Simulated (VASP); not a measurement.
# Rb2O under changes of volume

One of the cells (26.025 Å³/atom); the others are scaled copies at fixed shape and fractional positions:

```
Rb O
1.0
     0.00000    3.39232    3.39232
     3.39232    0.00000    3.39232
     3.39232    3.39232    0.00000
Rb O
2 1
Direct
  0.75000 0.75000 0.75000
  0.25000 0.25000 0.25000
  0.00000 0.00000 0.00000
```

| Quantity | Value |
| --- | --- |
| Program | VASP 6.6.1 |
| Functional | PBE |
| Potentials or basis | VASP PAW PBE potentials, release 64 (Rb_sv, O) |
| Cutoff | 520 eV |
| k mesh | 7 × 7 × 7 |
| Occupations | fermi-dirac, width 0.05 eV |
| Spin | no spin polarisation |

| volume (Å³/atom) | energy over the lowest point (meV/atom) | pressure (GPa) | gap on the mesh (eV) |
| --- | --- | --- | --- |
| 23.984 | 33.31 | 3.7 | 1.73 |
| 24.495 | ? | ? | ? |
| 25.005 | 14.21 | 2.2 | 1.59 |
| 26.025 | 3.65 | 1.0 | 1.46 |
| 26.536 | 1.05 | 0.5 | 1.40 |
| 27.046 | 0.00 | 0.1 | 1.34 |

Q: What does the run at 24.495 Å³/atom give?

A: Energy over the lowest point 22.58 meV/atom; pressure 2.9 GPa; gap on the mesh 1.66 eV.

Worked out: A Birch-Murnaghan fit of order 3 (a polynomial in V^(-2/3)) to the other rows has its minimum at 27.17 Å³/atom, just outside them, with B0 = V·E''(V) = 23 GPa and B' = 4.5. It gives 22.57 meV/atom at 24.495 Å³/atom, against the run's 22.58, and -dE/dV = 3.0 GPa, against 2.9. A straight line through the other rows of the gap, of slope -3.25 eV per unit of ln V, gives 1.66 eV, against the run's 1.66.

Energies are extrapolated to zero smearing.

Caveats: an odd mesh through Γ misses points on the zone boundary, where band edges often lie. Spin-orbit coupling on Rb is left out.

Timing: 6 timed runs behind this (PBE equation of state; inputs of 3 atoms) needed 54 to 76 s of wall time each (median 67 s), on one MPI rank of AMD EPYC 7R43 (Zen 3). Launch command: `mpirun -np 1 vasp_std > vasp.out`. The hosts were shared with other jobs, which can slow a run.
